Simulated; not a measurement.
SnO under changes of volume

One of the cells (17.769 Å³/atom); the others are scaled copies at fixed shape and fractional positions:

```
CELL_PARAMETERS angstrom
3.81370 0.00000 0.00000
0.00000 3.81370 0.00000
0.00000 0.00000 4.88691
ATOMIC_POSITIONS crystal
Sn 0.50000 0.00000 0.76463
Sn 0.00000 0.50000 0.23537
O 0.00000 0.00000 0.00000
O 0.50000 0.50000 0.00000
```

The cell is a database's computed one.

- Program: an electronic-structure code
- Functional: r2SCAN
- Potentials or basis: all-electron LAPW, scalar-relativistic
- Cutoff: 318 eV (chosen from the basis error)
- Basis error allowed: 0.002 eV/atom
- k mesh: 7 × 7 × 6
- Occupations: fermi-dirac, width 0.05 eV
- Spin: no spin polarisation

```tsv
volume (Å³/atom)	energy over the lowest point (meV/atom)	pressure (GPa)	gap on the mesh (eV)	largest force (eV/Å)
16.703	18.56	6.4	0.23	0.813
17.058	7.22	3.9	0.32	0.473
17.414	1.22	1.6	0.41	0.159
17.769	0.00	-0.4	0.50	0.131
18.125	?	?	?	?
18.480	9.91	-3.9	0.65	0.650
18.835	20.25	-5.4	0.73	0.882
```

Problem. What does the run at 18.125 Å³/atom give?

Solution. Energy over the lowest point 3.01 meV/atom; pressure -2.3 GPa; gap on the mesh 0.58 eV; largest force 0.400 eV/Å.

Worked out: A Birch-Murnaghan fit of order 3 (a polynomial in V^(-2/3)) to the other rows has its minimum at 17.69 Å³/atom with B0 = V·E''(V) = 98 GPa and B' = 4.4 at fixed shape and positions, which overstates the stiffness. It gives 3.04 meV/atom at 18.125 Å³/atom, against the run's 3.01, and -dE/dV = -2.3 GPa, against -2.3. A straight line through the other rows of the gap, of slope 4.15 eV per unit of ln V, gives 0.57 eV, against the run's 0.58.

Energies are extrapolated to zero smearing.

Caveats: spin-orbit coupling is left out, which moves the levels of the heavy elements; an odd mesh through Γ misses points on the zone boundary, where band edges often lie.

Timing: 7 timed runs behind this (r2SCAN single point; inputs of 4 atoms) needed 19 to 21 s of wall time each (median 21 s), on 2 threads of Arm Neoverse V2. Launch command: `dft run input.yaml --threads 2 --pin off --max-ram 6144MiB --backend cpu --events-out ev --progress --plain --runs-dir out`. The hosts were shared, so the times are rough. The program was a development build.
